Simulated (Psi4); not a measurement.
# CHF3 (trifluoromethane): B3LYP/6-31G(d) (spherical functions)

What is the energy change on altering one bond length of CHF3 (trifluoromethane) at B3LYP/6-31G* (spherical functions)? 

Program for the calculation: Psi4 1.11.

**The experiment to reproduce.**

From NIST CCCBDB, for the gas: dipole moment 1.65 D.

The results are compared with them further down.

### 1 The structure to begin with

CHF3 has 5 atoms, charge 0, and is taken as a singlet. As SMILES, `FC(F)F`. The shape is that of a PBE0-D4/def2-TZVP optimisation.

Bond lengths: F1–C2 1.331 Å, C2–F3 1.331 Å, C2–F4 1.331 Å, C2–H5 1.093 Å. Angles: F1–C2–F3 108.5°, F1–C2–F4 108.5°, F3–C2–F4 108.5°, F1–C2–H5 110.4°, F3–C2–H5 110.4°, F4–C2–H5 110.4°.

### 2 The energy at B3LYP/6-31G(d) (spherical functions)

The input, chf3.in:

```
memory 2200 MB

molecule geom {
  0 1
  F     -0.668650    -0.329700     1.079190
  C      0.019500     0.056360     0.006820
  F      1.047350    -0.773770    -0.157470
  F     -0.772570    -0.035090    -1.059420
  H      0.374370     1.082210     0.130870
  symmetry c1
  no_reorient
  no_com
}

set basis 6-31G*
set puream true
set e_convergence 1e-09
set d_convergence 1e-08
set scf_type pk
set dft_radial_points 99
set dft_spherical_points 590

energy_value, wavefunction = energy("b3lyp", return_wfn=True)
oeprop(wavefunction, "DIPOLE", "MULLIKEN_CHARGES", "LOWDIN_CHARGES", title="B3LYP")
```

Started as:

```bash
psi4 chf3.in chf3.out -n 1
```

chf3.out:

```text
[...]
  Running in c1 symmetry.
[...]
  Nuclear repulsion =  133.952934315841162
[...]
  Multiplicity = 1
[...]
  Nalpha       = 17
  Nbeta        = 17
[...]
    Number of basis functions: 58
[...]
   @RKS iter   1:  -338.16634893583910   -1.80772e-01   7.48245e-03 ADIIS/DIIS
[...]
   @RKS iter  10:  -338.22209811051181   -7.38964e-13   1.68699e-09 DIIS
[...]
    Orbital Energies [Eh]
    ---------------------
    Doubly Occupied:
       1A    -24.722590     2A    -24.722525     3A    -24.722521
       4A    -10.426699     5A     -1.313133     6A     -1.223185
       7A     -1.223181     8A     -0.712463     9A     -0.602211
      10A     -0.586070    11A     -0.586069    12A     -0.460173
      13A     -0.460171    14A     -0.424630    15A     -0.424629
      16A     -0.402100    17A     -0.387628
[...]
  @RKS Final Energy:  -338.22209811051181
   => Energetics <=
    Nuclear Repulsion Energy =            133.9529343158411621
    One-Electron Energy =                -735.9599940928922024
    Two-Electron Energy =                 293.8915896032746673
    DFT Exchange-Correlation Energy =     -30.1066279367354461
    Empirical Dispersion Energy =           0.0000000000000000
    VV10 Nonlocal Energy =                  0.0000000000000000
    Total Energy =                       -338.2220981105118085
[...]
 Multipole Moments:
 ------------------------------------------------------------------------------------
     Multipole            Electronic (a.u.)      Nuclear  (a.u.)        Total (a.u.)
 ------------------------------------------------------------------------------------
 L = 1.  Multiply by 2.5417464519 to convert [e a0] to [Debye]
 Dipole X            :          5.9473033           -5.7702031            0.1771002
 Dipole Y            :         17.1919088          -16.6799889            0.5119199
 Dipole Z            :          2.0792349           -2.0173015            0.0619334
 Magnitude           :                                                    0.5452176
[...]
  Mulliken Charges: (a.u.)
   Center  Symbol    Alpha    Beta     Spin     Total
       1     F     4.63736  4.63736  0.00000 -0.27472
       2     C     2.64593  2.64593  0.00000  0.70814
       3     F     4.63736  4.63736  0.00000 -0.27472
       4     F     4.63736  4.63736  0.00000 -0.27473
       5     H     0.44199  0.44199  0.00000  0.11603
   Total alpha = 17.00000, Total beta = 17.00000, Total charge =  0.00000
  Lowdin Charges: (a.u.)
   Center  Symbol    Alpha    Beta     Spin     Total
       1     F     4.54807  4.54807  0.00000 -0.09615
[...]
```

It took 6.6 s on 1 thread of Intel Xeon Platinum 8488C (Sapphire Rapids), shared host; peak memory 0.67 GiB.

### 3 The distorted shape

The input, input.dat:

```
memory 2.2 GB

molecule mol {
  F     -1.094483    -1.560688     0.930334
  C     -0.406333    -1.174628    -0.142036
  F      0.621517    -2.004758    -0.306326
  F     -1.198403    -1.266078    -1.208276
  H      0.374370     1.082210     0.130870
  symmetry c1
}

set puream true
set e_convergence 1e-09
set d_convergence 1e-08
set scf_type pk
set dft_radial_points 99
set dft_spherical_points 590

E, wfn = energy("b3lyp/6-31G*", return_wfn=True)
```

Started as:

```bash
psi4 -i input.dat -o output.dat -n 1
```

output.dat:

```text
[...]
  Running in c1 symmetry.
[...]
  Nuclear repulsion =  129.774981684903338
[...]
  Multiplicity = 1
[...]
  Nalpha       = 17
  Nbeta        = 17
[...]
    Number of basis functions: 58
[...]
   @RKS iter   1:  -337.98779247674258   -2.52192e-01   7.56698e-03 ADIIS/DIIS
[...]
   @RKS iter  10:  -338.04749360599908   -8.52651e-12   4.01440e-09 DIIS
[...]
    Orbital Energies [Eh]
    ---------------------
    Doubly Occupied:
       1A    -24.760187     2A    -24.760127     3A    -24.760124
       4A    -10.478011     5A     -1.340620     6A     -1.252242
       7A     -1.252239     8A     -0.713835     9A     -0.612883
      10A     -0.612882    11A     -0.566564    12A     -0.487502
      13A     -0.487500    14A     -0.451917    15A     -0.451916
      16A     -0.431050    17A     -0.281468
[...]
  @RKS Final Energy:  -338.04749360599908
   => Energetics <=
    Nuclear Repulsion Energy =            129.7749816849033380
    One-Electron Energy =                -726.7860818707880526
    Two-Electron Energy =                 288.8757768144691340
    DFT Exchange-Correlation Energy =     -29.9121702345834741
    Empirical Dispersion Energy =           0.0000000000000000
    VV10 Nonlocal Energy =                  0.0000000000000000
    Total Energy =                       -338.0474936059990796
[...]
 Multipole Moments:
 ------------------------------------------------------------------------------------
     Multipole            Electronic (a.u.)      Nuclear  (a.u.)        Total (a.u.)
 ------------------------------------------------------------------------------------
 L = 1.  Multiply by 2.5417464519 to convert [e a0] to [Debye]
 Dipole X            :         -0.9801128            0.9475479           -0.0325649
 Dipole Y            :         -2.8332818            2.7391234           -0.0941584
 Dipole Z            :         -0.3426054            0.3312409           -0.0113646
 Magnitude           :                                                    0.1002768
[...]
```

Wall time 6.3 s (1 thread of Intel Xeon Platinum 8488C (Sapphire Rapids), shared host); peak memory 0.66 GiB.

### 4 Results

At B3LYP/6-31G* (spherical functions):

| quantity | value |
| --- | --- |
| first shape: total energy | -338.22210 Eh |
| first shape: dipole moment | 1.39 D |
| first shape: HOMO energy | -10.55 eV |
| first shape: LUMO energy | 3.24 eV |
| first shape: HOMO–LUMO gap | 13.78 eV |
| distorted shape: total energy | -338.04749 Eh |
| distorted shape: dipole moment | 0.25 D |
| distorted shape: HOMO energy | -7.66 eV |
| distorted shape: LUMO energy | -3.98 eV |
| distorted shape: HOMO–LUMO gap | 3.68 eV |
| energy change with the C2–H5 bond stretched from 1.093 to 2.404 Å | 4.751 eV |

One bond (distorted shape) is far stretched, which a spin-restricted single reference describes badly; a broken-symmetry solution may lie lower. With the C2–H5 bond stretched from 1.093 to 2.404 Å the energy rises by 4.75 eV (110 kcal/mol). The first shape isn't relaxed at this level, so the change isn't measured from a minimum. A restricted reference can't describe the breaking bond well at this length. The measured dipole moment is 1.65 D (NIST CCCBDB); the computed value is 0.26 D (16 %) too low.
